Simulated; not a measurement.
# MoN2 (C2/m): further runs

One crystal, MoN2, is run at these levels: PBEsol, RPBE; tasks: relaxation of cell and atoms.

Program: an electronic-structure code. These are calculated values, not measurements. Logs are shortened: lines on timing, memory, paths and dates and some standing lists are left out, and cuts for length are marked.

### Step 1. Starting point

The structure is monoclinic, space group C2/m (No. 12). The conventional cell has a = 10.729 Å, b = 3.738 Å, c = 4.185 Å, α = 90.00°, β = 112.27°, γ = 90.00°. Mo (site symmetry m) is surrounded by 4 N at 1.84 to 2.01 Å. N (site symmetry m) has 2 Mo at 1.84 to 2.01 Å as nearest neighbours. Around N (site symmetry m) lie 3 Mo at 1.97 to 2.16 Å.

The cell comes from a database or a generator and needn't be the stable form of this composition.

### Step 2. Relaxation of cell and atoms, PBEsol

The input, input.yaml:

```yaml
crystal:
  lattice:
    - [5.364707, -1.869004, 0.0]
    - [5.364707, 1.869004, 0.0]
    - [-1.585762, 0.0, 3.873205]
  atoms:
    - { symbol: Mo, position: [0.616846, 0.616846, 0.307843] }
    - { symbol: Mo, position: [0.383154, 0.383154, 0.692157] }
    - { symbol: "N", position: [0.584995, 0.584995, 0.844912] }
    - { symbol: "N", position: [0.415005, 0.415005, 0.155088] }
    - { symbol: "N", position: [0.833405, 0.833405, 0.55653] }
    - { symbol: "N", position: [0.166595, 0.166595, 0.44347] }
hamiltonian:
  xc: pbesol
  pseudopotentials: { kind: paw }
kpoints:
  mp_grid: { grid: [8, 8, 7] }
scf:
  occupations: { method: fermi_dirac, width: 0.05 }
output:
  forces: true
  stress: true
  eigenvalues: true
  write_density: true
  write_potential: true
  elf: true
  volumetric_format: npy
relax:
  f_tol: 0.01
  max_steps: 40
  cell: { stress_tol: 0.05 }
```

Potentials or basis: built-in PAW.

Launch:

```sh
> dft run input.yaml --threads 2 --pin off --max-ram 5632MiB --backend cpu --events-out ev --progress --plain --runs-dir out
```

Output:

```text
Warning: RAYON_NUM_THREADS=2 ignored (pool sized by the plan → 2); use --threads N
Engine: dft, x86_64-unknown-linux-gnu
Pseudopotentials: kind: paw
Pseudopotential: Mo, paw, valence charge 14, recommended cutoff 420 eV (normal), Mo.paw
Pseudopotential: N, paw, valence charge 5, recommended cutoff 420 eV (normal), N.paw
Functional definition: PBEsol
  exchange = pbesol_x
  correlation = pbesol_c
Crystal: 6 atoms, lattice volume = 77.671 Å³
Basis set: ecut = 420 eV, 1515 PW (Γ), exchange–correlation on 80×80×60 points (8 copies of the dense FFT grid, shifted against one another)
Bands: 30, of which v1, the nominal top of the filled ones, is band 24 counted from 1 (23 counted from 0)
Symmetry: 4 space group operations
Space group: C2/m (ITA 12), of the structure as read, at distance tolerance 4.3e-5 Å
k-points: 129 of 448
Non-local potential: Mo, projectors of the file, l = 0: 3, l = 1: 2, l = 2: 2, l = 3: 1
Non-local potential: N, projectors of the file, l = 0: 2, l = 1: 2, l = 2: 1
PAW form: soft (Blöchl's): semilocal exchange-correlation on the pseudo side does not see the compensation charge
PAW frozen core: Mo, regenerated for the run's functional, and the local potential with it (the file was generated under x = pbe(κ = 0.804, μ = 0.2195149727645171), c = pbe(β = 0.06672455060314922))
PAW frozen core: N, regenerated for the run's functional, and the local potential with it (the file was generated under x = pbe(κ = 0.804, μ = 0.2195149727645171), c = pbe(β = 0.06672455060314922))
PAW one-centre angular grid: Mo, 590 points (default); XC on 64 Gauss nodes
PAW one-centre angular grid: N, 110 points (default); XC on 64 Gauss nodes
Initial density: superposition of atomic densities (neutral atoms: chi_scale 0, normalization atom), corrected by the library's trained network
Initial wavefunctions: pseudopotential atomic-orbital guess
Functional: x = pbesol(κ = 0.804, μ = 0.12345679012345678), c = pbesol(β = 0.046)
SCF iter   1: F=—  HF=-11308.765133 eV  |F-HF|=—  |Δ(HF+E_count)|=         —  Δρ=1.15e-2  dr2=6.91e-2  ethr=1.77e-3  ⟨swp⟩=6.1  Hψ=15795  notcnv=0
preconditioner: auto → LDOS  [metal: Δε(μ)=0.014 eV  Ē_g=8.181 eV  σ=0.050 eV  W_gap=0.07  n_scr=18 (ndim 8)  ℏωp=23.8 eV  f_vac=0.065  D(μ)=1.37/eV (n_scr^D=6)  β→1.0]
SCF iter   2: F=—  HF=-11308.755197 eV  |F-HF|=—  |Δ(HF+E_count)|=   9.94e-3  Δρ=6.10e-3  dr2=3.17e-2  ethr=1.44e-4  ⟨swp⟩=2.0  Hψ=8447  notcnv=0  defer=67
SCF iter   3: F=—  HF=-11308.747255 eV  |F-HF|=—  |Δ(HF+E_count)|=   7.94e-3  Δρ=1.84e-3  dr2=3.24e-3  ethr=6.61e-5  ⟨swp⟩=2.0  Hψ=6488  notcnv=0  defer=67
SCF iter   4: F=—  HF=-11308.746959 eV  |F-HF|=—  |Δ(HF+E_count)|=   2.96e-4  Δρ=8.19e-4  dr2=6.23e-4  ethr=6.74e-6  ⟨swp⟩=2.0  Hψ=5381  notcnv=0  defer=67
SCF iter   5: F=—  HF=-11308.746889 eV  |F-HF|=—  |Δ(HF+E_count)|=   7.04e-5  Δρ=1.84e-4  dr2=2.46e-5  ethr=1.30e-6  ⟨swp⟩=2.2  Hψ=4702  notcnv=0  defer=67
SCF iter   6: F=—  HF=-11308.746875 eV  |F-HF|=—  |Δ(HF+E_count)|=   1.37e-5  Δρ=4.20e-5  dr2=1.26e-6  ethr=5.13e-8  ⟨swp⟩=2.4  Hψ=5476  notcnv=0  defer=67
SCF iter   7: F=-11308.746875 eV  HF=-11308.746875 eV  |F-HF|=1.40e-8  |Δ(HF+E_count)|=   1.23e-7  Δρ=7.40e-6  dr2=3.80e-8  ethr=2.08e-10  ⟨swp⟩=9.4  Hψ=26708  notcnv=0
SCF 1 converged in 7 iterations: F = -11308.746875 eV  dr2 = 3.80e-8
relax step   1: F+E_penalty+E_count = -11308.74687504 eV  Δ(F+E_penalty+E_count) = +0.000e0 eV  max|allowed force component| = 4.630e-1 eV/Å  Δτ_max = 0.0000 Å  P = -9.647 GPa  Ω = 77.671 Å³  (7 SCF iters, dr2 threshold 1.00e-7 eV, accepted)
Crystal: 6 atoms, lattice volume = 73.527 Å³
Basis set: ecut = 420 eV, 1441 PW (Γ), exchange–correlation on 80×80×60 points (8 copies of the dense FFT grid, shifted against one another)
Initial density: handed on by an earlier stage of this run
Initial wavefunctions: those handed on with the density
iter 1 solved again at ethr=5.65e-4 eV; its pass at ethr=3.10e-3 eV (dr2=2.71e-1 eV) is discarded
SCF iter   1: F=—  HF=-11308.920813 eV  |F-HF|=—  |Δ(HF+E_count)|=         —  Δρ=1.87e-2  dr2=2.90e-1  ethr=5.65e-4  ⟨swp⟩=1.0  Hψ=23463  notcnv=0
preconditioner: auto → LDOS  [metal: Δε(μ)=0.053 eV  Ē_g=8.513 eV  σ=0.050 eV  W_gap=0.24  n_scr=18 (ndim 8)  ℏωp=24.5 eV  f_vac=0.036  D(μ)=1.10/eV (n_scr^D=2)  β→1.0]
SCF iter   2: F=—  HF=-11309.037124 eV  |F-HF|=—  |Δ(HF+E_count)|=   1.16e-1  Δρ=3.49e-2  dr2=1.13e0  ethr=5.65e-4  ⟨swp⟩=2.4  Hψ=6787  notcnv=0  recentre
SCF iter   3: F=—  HF=-11308.878040 eV  |F-HF|=—  |Δ(HF+E_count)|=   1.59e-1  Δρ=5.05e-3  dr2=2.24e-2  ethr=5.65e-4  ⟨swp⟩=2.0  Hψ=7472  notcnv=0  defer=34
[... 362 lines left out ...]
SCF iter   2: F=—  HF=-11309.095051 eV  |F-HF|=—  |Δ(HF+E_count)|=   4.66e-6  Δρ=2.45e-6  dr2=9.68e-10  ethr=6.57e-12  ⟨swp⟩=3.7  Hψ=10049  notcnv=0
SCF iter   3: F=—  HF=-11309.095051 eV  |F-HF|=—  |Δ(HF+E_count)|=  9.90e-10  Δρ=1.16e-6  dr2=2.66e-10  ethr=2.02e-12  ⟨swp⟩=1.0  Hψ=3870  notcnv=0
iter 4 did not close the SCF: its close was put off for the readings that it lacked (scf_convergence_deferred on its scf_iter line)
SCF iter   4: F=-11309.095051 eV  HF=-11309.095051 eV  |F-HF|=1.46e-11  |Δ(HF+E_count)|=  3.17e-10  Δρ=1.56e-7  dr2=4.10e-11  ethr=1.00e-12  ⟨swp⟩=2.1  Hψ=5946  notcnv=0
iter 5 did not close the SCF: its close was put off for the readings that it lacked (scf_convergence_deferred on its scf_iter line)
SCF iter   5: F=-11309.095051 eV  HF=-11309.095051 eV  |F-HF|=5.46e-12  |Δ(HF+E_count)|=    0.00e0  Δρ=5.54e-8  dr2=5.23e-12  ethr=1.00e-12  ⟨swp⟩=1.0  Hψ=3870  notcnv=0
iter 6 did not close the SCF: its close was put off for the readings that it lacked (scf_convergence_deferred on its scf_iter line)
SCF iter   6: F=-11309.095051 eV  HF=-11309.095051 eV  |F-HF|=3.64e-12  |Δ(HF+E_count)|=  1.82e-12  Δρ=1.40e-8  dr2=1.22e-13  ethr=1.00e-12  ⟨swp⟩=1.0  Hψ=3870  notcnv=0
iter 7 did not close the SCF: its close was put off for the readings that it lacked (scf_convergence_deferred on its scf_iter line)
SCF iter   7: F=-11309.095051 eV  HF=-11309.095051 eV  |F-HF|=5.46e-12  |Δ(HF+E_count)|=    0.00e0  Δρ=4.61e-9  dr2=1.01e-14  ethr=1.00e-12  ⟨swp⟩=1.0  Hψ=3870  notcnv=0
SCF iter   8: F=-11309.095051 eV  HF=-11309.095051 eV  |F-HF|=0.00e0  |Δ(HF+E_count)|=  1.82e-12  Δρ=1.72e-9  dr2=2.00e-15  ethr=1.00e-12  ⟨swp⟩=3.0  Hψ=11597  notcnv=0
SCF 31 converged in 8 iterations: F = -11309.095051 eV  dr2 = 2.00e-15
relax step  31: F+E_penalty+E_count = -11309.09505106 eV  Δ(F+E_penalty+E_count) = +2.029e-5 eV  max|allowed force component| = 1.354e-3 eV/Å  Δτ_max = 0.0000 Å  P = +0.008 GPa  Ω = 69.315 Å³  stress off target by 2.06e-2 GPa  SCF on the basis re-selected at this cell (its energy is not comparable with the rows above)  (8 SCF iters)
basis re-selected at this cell: Δ(F+E_penalty+E_count) = +2.029e-5 eV, ΔP = -0.001 GPa vs the last step (what re-selecting the basis moved, of the pressure what is left beyond the Pulay correction that the steps carried, after the strain that the cell walked since its last selection, with what the two solves' SCF thresholds leave and, on support functions, any second-order correction that the steps lacked; it is no measure of the basis error at this ecutwfc). This SCF's stress stands 2.06e-2 GPa from its target on what of the cell is left free (relax.cell.stress_tol is 5.00e-2 GPa) and its largest allowed force component is 1.35e-3 eV/Å (relax.f_tol is 1.00e-2 eV/Å): within both
SCF converged after 8 iterations
Free energy (F): -11309.095051 eV
Harris-Foulkes:  -11309.095051 eV  (|F-HF|=0.00e0)
Internal energy: -11309.089557 eV  (E = F + TS)
E sigma→0 (E₀):  -11309.092304 eV
Entropy (-TS):   -0.005494 eV (-0.916 meV/atom)
Fermi energy:    11.879252 eV
--- Per-component energies (eV) ---
  E_band       = -302.795788
  E_kinetic    = 1395.790579
  E_local      = -3187.296041  (includes V_loc(G=0)·N_el)
  E_nonlocal   = 468.847129
  E_hartree    = 1069.484562
  E_xc         = -599.259797
  E_vxc        = -756.085909  (∫ρ·V_xc dr)
  E_paw        = -6774.408134  (= ΣΔE_a)
  E_vpaw       = -363.021029  (= ΣTr[D̂ρ^β])
  E_aug_tail   = 0.000358  (compensation charges beyond the density's cutoff)
  E_ewald      = -3682.779207
  E_core_change = 0.530994  (= ΣΔE_core)
  E_smearing   = -0.005494  (= −TS)
  E_closure    = 0.000000  (closes the sum)
  Σ components = -11309.095051   (vs F -11309.095051, Δ=0.00e0)
--- Forces (eV/Å), atoms counted from 1 ---
  atom   1  Mo     0.00135395     0.00000000     0.00117878
  atom   2  Mo    -0.00135395    -0.00000000    -0.00117878
  atom   3  N     -0.00068367    -0.00000000     0.00022569
  atom   4  N      0.00068367     0.00000000    -0.00022569
  atom   5  N     -0.00016559     0.00000000    -0.00040407
  atom   6  N      0.00016559    -0.00000000     0.00040407
  max |Σ_I F_I| component: 1.08e-19 eV/Å
--- Stress (GPa, compression-positive) ---
        0.006780      -0.000000       0.005857
       -0.000000      -0.001890       0.000000
        0.005857       0.000000       0.018122
  P = ⅓ Tr σ = 0.0077 GPa (0.077 kbar)
--- Band table (eV; the first three rows and the last of 129) ---
  k-point 0: bands = ["-49.8821", "-49.8502", "-24.2561", "-24.0361", "-24.0042", "-23.9906", "-23.9495", "-23.8835", "-3.8373", "-2.0851", "-1.7099", "-1.3583", "5.2866", "5.9132", "6.2987", "6.6622", "7.5234", "8.0532", "9.2447", "9.8055", "9.9827", "10.5974", "11.7470", "11.8742", "11.9035", "12.2345", "15.0080", "15.9794", "16.4842", "16.8319"]
  k-point 1: bands = ["-49.8804", "-49.8510", "-24.2440", "-24.0369", "-24.0089", "-24.0017", "-23.9550", "-23.9006", "-3.6655", "-2.0578", "-1.7364", "-1.2816", "5.2092", "6.0678", "6.3186", "6.5055", "7.4487", "8.1049", "9.4619", "9.6924", "9.9338", "10.3904", "11.1654", "11.6978", "12.0509", "13.2112", "14.6699", "15.0614", "16.3977", "16.7568"]
  k-point 2: bands = ["-49.8759", "-49.8532", "-24.2134", "-24.0444", "-24.0383", "-23.9965", "-23.9752", "-23.9400", "-3.2272", "-1.9591", "-1.8101", "-1.2145", "5.2843", "6.3652", "6.3662", "6.5450", "7.2797", "7.8954", "9.1865", "9.4777", "9.9670", "10.1069", "10.6658", "11.1806", "12.6399", "13.8127", "14.1194", "14.4337", "16.4528", "16.7338"]
  k-point 128: bands = ["-49.8704", "-49.8569", "-24.2013", "-24.1427", "-24.0401", "-23.9916", "-23.9713", "-23.9063", "-2.7735", "-1.8931", "-1.7948", "-1.3437", "5.4179", "5.8051", "6.3152", "7.2728", "7.8604", "7.9976", "8.7259", "9.0646", "9.0686", "9.9166", "10.3348", "11.1999", "12.9119", "13.6561", "13.9931", "15.0325", "16.8099", "16.8526"]
--- Relaxed structure (28 steps of the walk, 24 accepted, 3 SCFs on fresh bases) ---
  F+E_penalty+E_count = -11309.09505106 eV   max|allowed force component| = 1.354e-3 eV/Å   (the final SCF, on the basis selected at the relaxed cell)
  cell:  # Å, volume = 69.3152 Å³
    - [5.353364331705963, -1.7526805150739633, 0.6766536980441775]
    - [5.353364331705963, 1.7526805150739633, 0.6766536980441775]
    - [-1.0938795432521315, 0.0, 3.5555004823395886]
  atoms:
    - { symbol: Mo, position: [0.6264595037087916, 0.6264595037087916, 0.3131312193318634] }
    - { symbol: Mo, position: [0.37354049629120817, 0.37354049629120817, 0.6868687806681364] }
    - { symbol: N, position: [0.5599286216076388, 0.5599286216076388, 0.7769112762029525] }
    - { symbol: N, position: [0.44007137839236116, 0.44007137839236116, 0.22308872379704717] }
    - { symbol: N, position: [0.8042432182595225, 0.8042432182595225, 0.7107357737894326] }
    - { symbol: N, position: [0.1957567817404773, 0.1957567817404773, 0.28926422621056724] }
```

Wall time 2 min (2 threads of AMD EPYC 9R45 (Zen 5), shared host); peak memory 0.58 GiB.

What came out:

```
Free energy                            : -11309.0951 eV
Relaxed volume                         : 11.55 Å³/atom
Relaxed cell                           : a = 5.673 Å, b = 5.673 Å, c = 3.720 Å, α = 99.41°, β = 99.41°, γ = 35.99°
Space group after relaxing (to 0.05 Å) : C2/m (No. 12)
Energy gained by relaxing              : 58.0 meV/atom
Ionic steps                            : 27
Pressure after relaxing                : 0.0 GPa
Band gap on the k mesh                 : none (metal or under the smearing width)
```

The path:
```
step  energy change (eV)  largest force (eV/Å)  volume (Å³)
   1              0.0000                0.5515        77.67
   2             -0.1281                0.4382        73.53
   3             -0.1391                0.2855        73.51
   4             -0.1524                0.2374        73.65
   5             -0.1736                0.1438        73.51
   6             -0.1804                0.1004        73.83
   7             -0.1826                0.0187        73.57
   8             -0.1834                0.0589        73.68
   9             -0.1866                0.1106        73.72
  10             -0.1945                0.1774        73.62
  11             -0.2021                0.4031        72.77
  12             -0.2259                0.3443        72.15
  13             -0.2499                0.2056        71.35
  14             -0.2606                0.4795        70.70
  15             -0.2776                0.4353        70.35
  16             -0.3143                0.1673        69.98
  17             -0.3225                0.2358        69.07
  18             -0.3272                0.1020        69.61
  19             -0.3297                0.0078        69.46
  20             -0.3297                0.0025        69.46
  21             -0.3449                0.0049        69.46
  22             -0.3486                0.0346        69.22
  23             -0.3484                0.0198        69.31
  24             -0.3484                0.0035        69.33
  25             -0.3481                0.0035        69.33
  26             -0.3482                0.0018        69.32
  27             -0.3482                0.0018        69.32
```

Final structure:
```
Mo N
1.0
     5.35336   -1.75268    0.67665
     5.35336    1.75268    0.67665
    -1.09388    0.00000    3.55550
Mo N
2 4
Cartesian
  6.3648 0.0000 1.9611
  3.2480 0.0000 2.9477
  5.1452 0.0000 3.5201
  4.4677 0.0000 1.3887
  7.8334 0.0000 3.6154
  1.7795 0.0000 1.2934
```

Caveat: the plane-wave basis is chosen anew once the cell has moved, so the energies of steps on either side of that aren't comparable; the pressure holds a Pulay correction of +0.5 GPa for the finite cutoff; the PAW data sets come from PBE, with cores solved anew for the run's functional, which leaves a small shift of forces and pressure.

(Part 1 of 2 ends here.)
